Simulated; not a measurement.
# ZrO2: response to strain

ZrO2 is deformed so: equal xx and yy strain of +3 %. What stress and forces result, by LAPW, PAW and all-electron datasets made for the crystal?

Computed with an electronic-structure code (DFT PBE, scalar-relativistic, unless a step's input says otherwise).

## 1. The system as given

It takes space group P4_2/nmc (No. 137, tetragonal). The conventional cell has a = 3.596 Å, b = 3.596 Å, c = 5.177 Å, α = 90.00°, β = 90.00°, γ = 90.00°. Zr (site symmetry -4m2) has 8 O at 2.08 to 2.37 Å as nearest neighbours. O (site symmetry 2mm) is surrounded by 4 Zr at 2.08 to 2.37 Å.

Structure file:

```
Zr O
1.0
     3.59610    0.00000    0.00000
     0.00000    3.59610    0.00000
     0.00000    0.00000    5.17700
Zr O
2 4
Cartesian
  0.0000 0.0000 0.0000
  1.7980 1.7980 2.5885
  0.0000 1.7980 1.0509
  0.0000 1.7980 3.6394
  1.7980 0.0000 1.5376
  1.7980 0.0000 4.1261
```

Atoms are numbered in the order of the input: Zr1, Zr2, O3, O4, O5, O6.

## 2. The deformed structure

Space group P4_2/nmc before, P4_2/nmc after.

## 3. Full-potential LAPW

Input file input.yaml:

```yaml
crystal:
  lattice:
    - [3.703983, 0.0, 0.0]
    - [0.0, 3.703983, 0.0]
    - [0.0, 0.0, 5.177]
  atoms:
    - { symbol: Zr, position: [0.0, 0.0, 0.0] }
    - { symbol: Zr, position: [0.5, 0.5, 0.5] }
    - { symbol: O, position: [0.0, 0.5, 0.203] }
    - { symbol: O, position: [0.0, 0.5, 0.703] }
    - { symbol: O, position: [0.5, 0.0, 0.297] }
    - { symbol: O, position: [0.5, 0.0, 0.797] }
kpoints:
  mp_grid: { grid: [6, 6, 4] }
  band_path:
    path:
      - [0.0, 0.0, 0.0]
      - [0.0, 0.5, 0.0]
      - [0.5, 0.5, 0.0]
      - [0.0, 0.0, 0.0]
      - [0.0, 0.0, 0.5]
      - [0.0, 0.5, 0.5]
      - [0.5, 0.5, 0.5]
      - [0.0, 0.0, 0.5]
      - [0.0, 0.5, 0.0]
    npoints: 5
scf:
  occupations: { method: fermi_dirac, width: 0.01 }
hamiltonian:
  xc: pbe
  pseudopotentials: { kind: all_electron, lapw: { basis_error: 0.0005 } }
output:
  forces: true
  stress: true
  eigenvalues: true
```

Command:

```
$ dft run input.yaml --threads 2 --pin off --max-ram 6144MiB --backend cpu --events-out ev --progress --plain --runs-dir out
```

Output:

```text
LAPW: plane waves up to 9.737 Å⁻¹, error target 5.0e-4 eV per atom; small_component_spin mean_spin; O in spheres of 1.004 Å, 8 of its electrons in bands, Dirac shells []; Zr in spheres of 1.126 Å, 30 of its electrons in bands, Dirac shells []
Engine: dft
Pseudopotentials: kind: all_electron
Pseudopotential: Zr, LAPW, valence charge 30, Koelling and Harmon's equation, gaussian nucleus
Pseudopotential: O, LAPW, valence charge 8, Koelling and Harmon's equation, gaussian nucleus
Functional definition: PBE
  parameter kappa = 0.804
  parameter beta = 0.06672455060314922
  exchange = pbe_x(kappa = kappa, mu = beta*pi^2/3)
  correlation = pbe_c(beta = beta)
Crystal: 6 atoms, lattice volume = 71.026 Å³
Basis set: ecut = 361.21742267272344 eV, 1085 PW (Γ), exchange–correlation at level 2
Bands: 56, of which v1, the nominal top of the filled ones, is band 46 counted from 1 (45 counted from 0)
Symmetry: 16 space group operations
Space group: P42/nmc (ITA 137), of the structure as read, at distance tolerance 4.1e-5 Å
k-points: 30 of 144
Non-local potential: Zr, projectors of the file, none
Non-local potential: O, projectors of the file, none
Initial density: superposition of atomic densities (chi_scale 0.1, normalization cell, long waves kept (reshape's long-wave potential 0.00 eV rms))
Initial wavefunctions: plane waves of lowest kinetic energy (no species holds an atomic orbital)
Functional: x = pbe(κ = 0.804, μ = 0.2195149727645171), c = pbe(β = 0.06672455060314922)
iter 1 solved again at ethr=1.67e-2 eV; its pass at ethr=1.00e-1 eV (dr2=1.53e1 eV) is discarded
SCF iter   1: F=—  HF=-204066.515711 eV  |F-HF|=—  |Δ(HF+E_count)|=         —  Δρ=1.33e-1  dr2=1.53e1  ethr=1.67e-2  ⟨swp⟩=2.0  Hψ=10456  notcnv=0
preconditioner: auto → Resta (q_TF=auto, 2.849 Å⁻¹)  ε∞=3.3  [insulator: Δε(μ)=7.181 eV  Ē_g=19.076 eV  σ=0.010 eV  W_gap=1.00  n_scr=28 (ndim 8)  ℏωp=29.2 eV  f_vac=0.008  D(μ)=0.00/eV (n_scr^D=0)  ε∞_Penn≈3.3]
iter 2 solved again at ethr=2.53e-4 eV; its pass at ethr=1.67e-2 eV (dr2=2.32e-1 eV) is discarded
SCF iter   2: F=—  HF=-204059.046847 eV  |F-HF|=—  |Δ(HF+E_count)|=    7.47e0  Δρ=2.61e-2  dr2=2.33e-1  ethr=2.53e-4  ⟨swp⟩=2.0  Hψ=8502  notcnv=0
SCF iter   3: F=—  HF=-204058.140171 eV  |F-HF|=—  |Δ(HF+E_count)|=   9.07e-1  Δρ=3.33e-2  dr2=1.05e0  ethr=2.53e-4  ⟨swp⟩=3.0  Hψ=5767  notcnv=0
SCF iter   4: F=—  HF=-204058.158203 eV  |F-HF|=—  |Δ(HF+E_count)|=         —  Δρ=1.57e-2  dr2=2.21e-1  ethr=2.53e-4  ⟨swp⟩=3.0  Hψ=5756  notcnv=0
the basis was enlarged: its passes take 540.4 KiB over the memory plan, 2 of 2 planned eigensolver slots
SCF iter   5: F=—  HF=-204058.075353 eV  |F-HF|=—  |Δ(HF+E_count)|=   8.28e-2  Δρ=8.67e-3  dr2=6.58e-2  ethr=2.40e-4  ⟨swp⟩=2.7  Hψ=4782  notcnv=0
SCF iter   6: F=—  HF=-204058.039003 eV  |F-HF|=—  |Δ(HF+E_count)|=   3.64e-2  Δρ=1.73e-3  dr2=2.94e-3  ethr=7.15e-5  ⟨swp⟩=2.6  Hψ=5132  notcnv=0
SCF iter   7: F=—  HF=-204058.037887 eV  |F-HF|=—  |Δ(HF+E_count)|=   1.12e-3  Δρ=6.24e-4  dr2=4.14e-4  ethr=3.19e-6  ⟨swp⟩=2.1  Hψ=5104  notcnv=0
SCF iter   8: F=—  HF=-204058.037835 eV  |F-HF|=—  |Δ(HF+E_count)|=   5.22e-5  Δρ=1.20e-4  dr2=1.54e-5  ethr=4.50e-7  ⟨swp⟩=3.0  Hψ=5158  notcnv=0
SCF iter   9: F=—  HF=-204058.037833 eV  |F-HF|=—  |Δ(HF+E_count)|=   2.42e-6  Δρ=2.06e-5  dr2=4.01e-7  ethr=1.67e-8  ⟨swp⟩=3.0  Hψ=4921  notcnv=0
SCF iter  10: F=-204058.037833 eV  HF=-204058.037833 eV  |F-HF|=5.21e-9  |Δ(HF+E_count)|=   6.46e-8  Δρ=1.53e-6  dr2=1.11e-9  ethr=4.36e-10  ⟨swp⟩=3.0  Hψ=5033  notcnv=0
SCF 1 converged in 10 iterations: F = -204058.037833 eV  dr2 = 1.11e-9
NSCF: frozen V_eff on 41 k-points
SCF converged after 10 iterations
Free energy (F): -204058.037833 eV
Harris-Foulkes:  -204058.037833 eV  (|F-HF|=5.21e-9)
Internal energy: -204058.037833 eV  (E = F + TS)
E sigma→0 (E₀):  -204058.037833 eV
Fermi energy:    13.559151 eV
--- Per-component energies (eV) ---
  E_band       = -12322.387496
  E_kinetic    = 210478.631957
  E_xc         = -7153.709825
  E_electrostatic = -407382.959964  (all electrons and nuclei)
  E_smearing   = -0.000000  (= −TS)
  E_closure    = 0.000000  (closes the sum)
  E_atoms      = -204003.237094  (free atoms, spherical and without spin; not in F)
  Σ components = -204058.037833   (vs F -204058.037833, Δ=0.00e0)
  Basis errors (estimates in eV, not in F): energy 2.4e-4 per atom: plane waves 2.2e-4 (1.2e-4 summed), levels above the bands 6.9e-292, relativity 1.2e-7, radial functions 2.6e-5, core shells 4.3e-11; eigenvalues (radial functions only) 3.0e-6; not estimated: angular momenta, meshes, grids; target (lapw.basis_error) 5.0e-4; muffin-tin radii O 1.004 Å, Zr 1.126 Å
--- Forces (eV/Å), atoms counted from 1 ---
  atom   1  Zr     0.00000000     0.00000000    -0.00000000
  atom   2  Zr    -0.00000000     0.00000000     0.00000000
  atom   3  O     -0.00000000     0.00000000    -0.20350871
  atom   4  O     -0.00000000     0.00000000    -0.20350871
  atom   5  O      0.00000000     0.00000000     0.20350871
  atom   6  O     -0.00000000     0.00000000     0.20350871
  max |Σ_I F_I| component: 2.78e-17 eV/Å
--- Stress (GPa, compression-positive) ---
      -12.258711       0.000000      -0.000000
        0.000000     -12.258711       0.000000
       -0.000000       0.000000      -0.409918
  P = ⅓ Tr σ = -8.3091 GPa (-83.091 kbar)
--- Band table (eV; the first three rows and the last of 30) ---
  k-point 0: bands = ["-492.0456", "-492.0456", "-492.0456", "-492.0456", "-386.3398", "-386.3398", "-299.2227", "-299.2227", "-299.2187", "-299.2187", "-299.2187", "-299.2187", "-156.3983", "-156.3983", "-156.3950", "-156.3950", "-156.3857", "-156.3857", "-156.3857", "-156.3857", "-156.3810", "-156.3810", "-36.1265", "-36.0842", "-14.5138", "-14.0967", "-14.0967", "-14.0103", "-13.9674", "-13.9674", "-5.7322", "-4.6450", "-4.0308", "-3.6727", "6.8738", "7.2451", "7.3942", "7.3942", "9.2112", "9.2112", "10.3494", "10.3494", "11.3637", "11.4396", "11.4396", "11.7301", "15.3065", "15.9010", "16.4380", "16.5511", "17.9330", "18.2137", "19.0858", "19.0858", "20.5828", "20.5828"]
  k-point 1: bands = ["-492.0456", "-492.0456", "-492.0456", "-492.0456", "-386.3398", "-386.3398", "-299.2227", "-299.2227", "-299.2187", "-299.2187", "-299.2187", "-299.2187", "-156.3983", "-156.3983", "-156.3950", "-156.3950", "-156.3857", "-156.3857", "-156.3857", "-156.3857", "-156.3810", "-156.3810", "-36.1204", "-36.0904", "-14.4473", "-14.0922", "-14.0780", "-14.0780", "-13.9865", "-13.9865", "-5.5007", "-4.5179", "-4.3083", "-3.8299", "7.3920", "7.5422", "7.5422", "7.7926", "8.7002", "8.7002", "10.4516", "10.7595", "10.7595", "10.8709", "11.4881", "11.4881", "15.4628", "16.1242", "16.3367", "16.4944", "18.6066", "18.9444", "19.1770", "19.1770", "20.2466", "20.2466"]
  k-point 2: bands = ["-492.0456", "-492.0456", "-492.0456", "-492.0456", "-386.3398", "-386.3398", "-299.2227", "-299.2227", "-299.2187", "-299.2187", "-299.2187", "-299.2187", "-156.3983", "-156.3983", "-156.3950", "-156.3950", "-156.3857", "-156.3857", "-156.3857", "-156.3857", "-156.3810", "-156.3810", "-36.1054", "-36.1054", "-14.2773", "-14.2773", "-14.0352", "-14.0352", "-14.0296", "-14.0296", "-4.9252", "-4.9252", "-4.1901", "-4.1901", "7.8958", "7.8958", "8.1097", "8.1097", "8.7592", "8.7592", "9.2010", "9.2010", "11.0449", "11.0449", "11.5368", "11.5368", "15.8714", "15.8714", "16.4891", "16.4891", "19.4378", "19.4378", "19.7489", "19.7489", "19.7718", "19.7718"]
  k-point 29: bands = ["-492.0456", "-492.0456", "-492.0456", "-492.0456", "-386.3398", "-386.3398", "-299.2227", "-299.2227", "-299.2187", "-299.2187", "-299.2187", "-299.2187", "-156.3983", "-156.3983", "-156.3950", "-156.3950", "-156.3857", "-156.3857", "-156.3857", "-156.3857", "-156.3810", "-156.3810", "-36.0835", "-36.0835", "-14.3460", "-14.3460", "-14.3460", "-14.3460", "-14.1293", "-14.1293", "-4.1631", "-4.1631", "-4.1631", "-4.1631", "7.6255", "7.6255", "7.9283", "7.9283", "9.9552", "9.9552", "9.9552", "9.9552", "10.1756", "10.1756", "11.4957", "11.4957", "16.3433", "16.3433", "16.9524", "16.9524", "17.5657", "17.5657", "17.5657", "17.5657", "19.3358", "19.3358"]
```

It took 43 s on 2 threads of Arm Neoverse V1, shared host; peak memory 0.59 GiB.

Read from it: pressure -8.31 GPa; gap 3.51 eV, indirect from M–Γ to Γ; largest force 0.204 eV/Å.

## 4. PAW with frozen cores

Input file input.yaml:

```yaml
crystal:
  lattice:
    - [3.703983, 0.0, 0.0]
    - [0.0, 3.703983, 0.0]
    - [0.0, 0.0, 5.177]
  atoms:
    - { symbol: Zr, position: [0.0, 0.0, 0.0] }
    - { symbol: Zr, position: [0.5, 0.5, 0.5] }
    - { symbol: O, position: [0.0, 0.5, 0.203] }
    - { symbol: O, position: [0.0, 0.5, 0.703] }
    - { symbol: O, position: [0.5, 0.0, 0.297] }
    - { symbol: O, position: [0.5, 0.0, 0.797] }
kpoints:
  mp_grid: { grid: [6, 6, 4] }
scf:
  occupations: { method: fermi_dirac, width: 0.01 }
hamiltonian:
  xc: pbe
  pseudopotentials: { kind: paw }
output:
  forces: true
  stress: true
  eigenvalues: true
  efg: { contact_densities: true }
  write_density: true
  write_potential: true
  elf: true
  volumetric_format: npy
```

Command:

```
$ dft run input.yaml --threads 2 --pin off --max-ram 6144MiB --backend cpu --events-out ev --progress --plain --runs-dir out
```

Output:

```text
Zr: output.efg is read without spin–orbit coupling, which moves field gradients at and beside such atoms by some per cent and up to a factor of two; PAW files take it under magnetization.noncollinear and magnetization.spin_orbit
Engine: dft
Pseudopotentials: kind: paw
Pseudopotential: Zr, paw, valence charge 12, recommended cutoff 420 eV (normal)
Pseudopotential: O, paw, valence charge 6, recommended cutoff 420 eV (normal)
Functional definition: PBE
  parameter kappa = 0.804
  parameter beta = 0.06672455060314922
  exchange = pbe_x(kappa = kappa, mu = beta*pi^2/3)
  correlation = pbe_c(beta = beta)
Crystal: 6 atoms, lattice volume = 71.026 Å³
Basis set: ecut = 420 eV, 1401 PW (Γ), exchange–correlation on 50×50×72 points (8 copies of the dense FFT grid, shifted against one another)
Bands: 30, of which v1, the nominal top of the filled ones, is band 24 counted from 1 (23 counted from 0)
Symmetry: 16 space group operations
Space group: P42/nmc (ITA 137), of the structure as read, at distance tolerance 4.1e-5 Å
k-points: 30 of 144
Non-local potential: Zr, projectors of the file, l = 0: 3, l = 1: 2, l = 2: 2, l = 3: 2
Non-local potential: O, projectors of the file, l = 0: 2, l = 1: 2, l = 2: 1
PAW form: soft (Blöchl's): semilocal exchange-correlation on the pseudo side does not see the compensation charge
PAW one-centre angular grid: Zr, 590 points (default); XC on 64 Gauss nodes
PAW one-centre angular grid: O, 110 points (default); XC on 64 Gauss nodes
Initial density: superposition of atomic densities (neutral atoms: chi_scale 0, normalization atom), corrected by the library's trained network
Initial wavefunctions: pseudopotential atomic-orbital guess
Functional: x = pbe(κ = 0.804, μ = 0.2195149727645171), c = pbe(β = 0.06672455060314922)
SCF iter   1: F=—  HF=-10647.700895 eV  |F-HF|=—  |Δ(HF+E_count)|=         —  Δρ=2.92e-3  dr2=1.44e-3  ethr=1.77e-3  ⟨swp⟩=5.3  Hψ=3654  notcnv=0
preconditioner: auto → Resta (q_TF=auto, 2.556 Å⁻¹)  ε∞=4.2  [insulator: Δε(μ)=3.520 eV  Ē_g=16.356 eV  σ=0.010 eV  W_gap=1.00  n_scr=20 (ndim 8)  ℏωp=29.2 eV  f_vac=0.025  D(μ)=0.00/eV (n_scr^D=0)  ε∞_Penn≈4.2]
SCF iter   2: F=—  HF=-10647.700501 eV  |F-HF|=—  |Δ(HF+E_count)|=   3.94e-4  Δρ=1.51e-3  dr2=4.19e-4  ethr=3.00e-6  ⟨swp⟩=2.0  Hψ=1981  notcnv=0  defer=59
SCF iter   3: F=—  HF=-10647.700704 eV  |F-HF|=—  |Δ(HF+E_count)|=   2.03e-4  Δρ=2.38e-4  dr2=2.64e-5  ethr=8.73e-7  ⟨swp⟩=2.5  Hψ=1570  notcnv=0  defer=59
SCF iter   4: F=—  HF=-10647.700748 eV  |F-HF|=—  |Δ(HF+E_count)|=   4.43e-5  Δρ=9.64e-5  dr2=6.84e-6  ethr=5.50e-8  ⟨swp⟩=2.0  Hψ=1321  notcnv=0  defer=59
SCF iter   5: F=—  HF=-10647.700751 eV  |F-HF|=—  |Δ(HF+E_count)|=   2.32e-6  Δρ=3.16e-5  dr2=7.07e-7  ethr=1.42e-8  ⟨swp⟩=2.0  Hψ=1193  notcnv=0  defer=59
SCF iter   6: F=-10647.700752 eV  HF=-10647.700751 eV  |F-HF|=7.46e-8  |Δ(HF+E_count)|=   6.98e-7  Δρ=1.18e-5  dr2=6.33e-8  ethr=2.08e-10  ⟨swp⟩=9.4  Hψ=6223  notcnv=0
SCF 1 converged in 6 iterations: F = -10647.700752 eV  dr2 = 6.33e-8
SCF converged after 6 iterations
Free energy (F): -10647.700752 eV
Harris-Foulkes:  -10647.700751 eV  (|F-HF|=7.46e-8)
Internal energy: -10647.700752 eV  (E = F + TS)
E sigma→0 (E₀):  -10647.700752 eV
Fermi energy:    12.364784 eV
--- Per-component energies (eV) ---
  E_band       = -179.681623
  E_kinetic    = 1365.846616
  E_local      = -2415.239771  (includes V_loc(G=0)·N_el)
  E_nonlocal   = 342.515965
  E_hartree    = 794.192265
  E_xc         = -621.356670
  E_vxc        = -762.160661  (∫ρ·V_xc dr)
  E_paw        = -6536.909438  (= ΣΔE_a)
  E_vpaw       = -299.042984  (= ΣTr[D̂ρ^β])
  E_aug_tail   = 0.009950  (compensation charges beyond the density's cutoff)
  E_ewald      = -3576.759669
  E_smearing   = -0.000000  (= −TS)
  E_closure    = -0.000000  (closes the sum)
  Σ components = -10647.700752   (vs F -10647.700752, Δ=0.00e0)
--- Forces (eV/Å), atoms counted from 1 ---
  atom   1  Zr    -0.00000000     0.00000000     0.00000000
  atom   2  Zr     0.00000000     0.00000000     0.00000000
  atom   3  O      0.00000000     0.00000000    -0.20239255
  atom   4  O     -0.00000000     0.00000000    -0.20239255
  atom   5  O     -0.00000000     0.00000000     0.20239255
  atom   6  O      0.00000000     0.00000000     0.20239255
  max |Σ_I F_I| component: 8.33e-17 eV/Å
--- Stress (GPa, compression-positive) ---
      -12.242451       0.000000      -0.000000
        0.000000     -12.242451       0.000000
       -0.000000       0.000000      -0.404287
  P = ⅓ Tr σ = -8.2964 GPa (-82.964 kbar)
--- PAW observables at the nuclei: V_zz in 10²¹ V/m², potentials from the cell's mean, atoms counted from 1 ---
  atom   1  Zr V_zz =    +5.621485   η = 0.0000   by run symmetry: allowed
            electrostatic potential = -5924.833443 V   contact ρ = 490526.119901 e/Å³
  atom   2  Zr V_zz =    +5.621485   η = 0.0000   by run symmetry: allowed
            electrostatic potential = -5924.833443 V   contact ρ = 490526.119901 e/Å³
  atom   3  O  V_zz =    -1.175328   η = 0.7898   by run symmetry: allowed
            electrostatic potential = -627.669219 V   contact ρ = 2156.974638 e/Å³
  atom   4  O  V_zz =    -1.175328   η = 0.7898   by run symmetry: allowed
            electrostatic potential = -627.669219 V   contact ρ = 2156.974638 e/Å³
  atom   5  O  V_zz =    -1.175328   η = 0.7898   by run symmetry: allowed
            electrostatic potential = -627.669219 V   contact ρ = 2156.974638 e/Å³
  atom   6  O  V_zz =    -1.175328   η = 0.7898   by run symmetry: allowed
            electrostatic potential = -627.669219 V   contact ρ = 2156.974638 e/Å³
--- Band table (eV; the first three rows and the last of 30) ---
  k-point 0: bands = ["-37.3263", "-37.2839", "-15.7114", "-15.2946", "-15.2946", "-15.2077", "-15.1651", "-15.1651", "-6.9291", "-5.8428", "-5.2278", "-4.8695", "5.6776", "6.0485", "6.1977", "6.1977", "8.0161", "8.0161", "9.1534", "9.1534", "10.1687", "10.2444", "10.2444", "10.5343", "14.1131", "14.7070", "15.2435", "15.3507", "16.7352", "17.0187"]
  k-point 1: bands = ["-37.3201", "-37.2901", "-15.6448", "-15.2896", "-15.2758", "-15.2758", "-15.1842", "-15.1842", "-6.6976", "-5.7156", "-5.5052", "-5.0269", "6.1965", "6.3454", "6.3454", "6.5963", "7.5044", "7.5044", "9.2568", "9.5641", "9.5641", "9.6757", "10.2931", "10.2931", "14.2686", "14.9299", "15.1377", "15.2992", "17.4097", "17.7486"]
  k-point 2: bands = ["-37.3051", "-37.3051", "-15.4748", "-15.4748", "-15.2329", "-15.2329", "-15.2274", "-15.2274", "-6.1222", "-6.1222", "-5.3875", "-5.3875", "6.6991", "6.6991", "6.9133", "6.9133", "7.5640", "7.5640", "8.0057", "8.0057", "9.8496", "9.8496", "10.3423", "10.3423", "14.6751", "14.6751", "15.2938", "15.2938", "18.2397", "18.2397"]
  k-point 29: bands = ["-37.2831", "-37.2831", "-15.5439", "-15.5439", "-15.5439", "-15.5439", "-15.3272", "-15.3272", "-5.3603", "-5.3603", "-5.3603", "-5.3603", "6.4297", "6.4297", "6.7325", "6.7325", "8.7600", "8.7600", "8.7600", "8.7600", "8.9798", "8.9798", "10.3005", "10.3005", "15.1454", "15.1454", "15.7566", "15.7566", "16.3694", "16.3694"]
```

Run time: 3.8 s. Hardware: 2 threads of Arm Neoverse V1, shared host; peak memory 0.41 GiB.

In short: pressure -8.30 GPa; gap on the k mesh 3.51 eV; largest force 0.202 eV/Å; Vzz Zr1 5.62 (η = 0.00), O3 -1.18 (η = 0.79) (10²¹ V/m²).

Density in a lattice plane of the grid's cell (edges 3.70 and 5.18 Å, at 0.000 of the third edge), which holds Zr and O.

Ten even steps from '0' (0.02 e/Å³) to '9' (7.37 e/Å³):
```
454310001110001345
443110123332101134
211001246864210011
000001258985210000
000000247874200000
000000123432100000
000000001110000000
000000000000000000
000000000000000000
000000000000000000
000000001110000000
000000013331000000
000000146764100000
000000258985200000
000000247874200000
000000123432100000
211000001110000011
443200000000000234
455310000000001355
345310000000001354
```
Columns run along the first of these edges and rows up along the second, over one cell in 18 and 20 even steps from the bottom left corner. Atoms in the plane (fractional): Zr at (0.00, 0.00), O at (0.50, 0.30), O at (0.50, 0.80).

ELF in the same plane.

Ten even steps from '0' (0.00) to '9' (0.83):
```
358962468886426985
999734799999743799
886326997679962368
321138985358983112
000148997679984100
000147999999974100
000024689998642000
000001234443210000
000000011111000000
000001223332210000
000134678887643100
000257899999875200
001368997679986310
000368985358986300
000158997679985100
321126999999962112
887412589998521478
999841134443114899
369972011111027996
027973123332137972
```
Columns run along the first of these edges and rows up along the second, over one cell in 18 and 20 even steps from the bottom left corner. Atoms in the plane (fractional): Zr at (0.00, 0.00), O at (0.50, 0.30), O at (0.50, 0.80).

Both are smooth fields of the valence electrons: close to the nuclei they are not physical.

The highest ELF values outside the cores: 0.84 in the shell around O, 0.6 Å from O.

[end of part 1 of 2]
